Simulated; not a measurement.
# SiO2: opening a crack plane

SiO2, P3_121, a = 5.018 Å, c = 5.507 Å. The program: PBE, PAW, 420 eV, Γ-centred 5×5×2 mesh on 18 atoms, Gaussian smearing 0.05 eV; no spin polarisation. One cut on (001) per cell of 18 atoms is opened rigidly by x, between planes of O and Si that stand 0.70 Å apart; y is the energy per area (21.809 Å², 1 eV/Å² = 16.02 J/m²).

| x (Å) | y (J/m²) |
| --- | --- |
| 0.00 | 0.000 |
| 0.25 | 0.547 |
| 0.50 | ? |
| 0.75 | 3.366 |
| 1.00 | 4.829 |
| 1.50 | 6.582 |
| 2.00 | 7.067 |
| 3.00 | 7.282 |
| 4.50 | 7.358 |
| 6.00 | 7.387 |

Q: Fit the universal binding curve y = W[1 − (1 + x/l) e^(−x/l)] to the other rows, give the peak stress, and predict the missing value.

A: Least squares gives W = 7.46 J/m² and l = 0.458 Å. The stress dy/dx peaks at x = l with W/(e l) = 59.9 GPa, for rigid faces. At x = 0.50: x/l = 1.092, y = 2.223 J/m². The run gave 1.826 J/m², so the fit is 0.397 J/m² too high, 5.4 % of the span of the series, against an rms of 0.185 J/m² on the fitted rows. One length l has to serve both the bottom of the well and the tail, and here they ask for different ones.

Cost: 12 runs of about 5.7 core-minutes in all, on Intel Xeon 6975P-C (Granite Rapids) (shared hosts).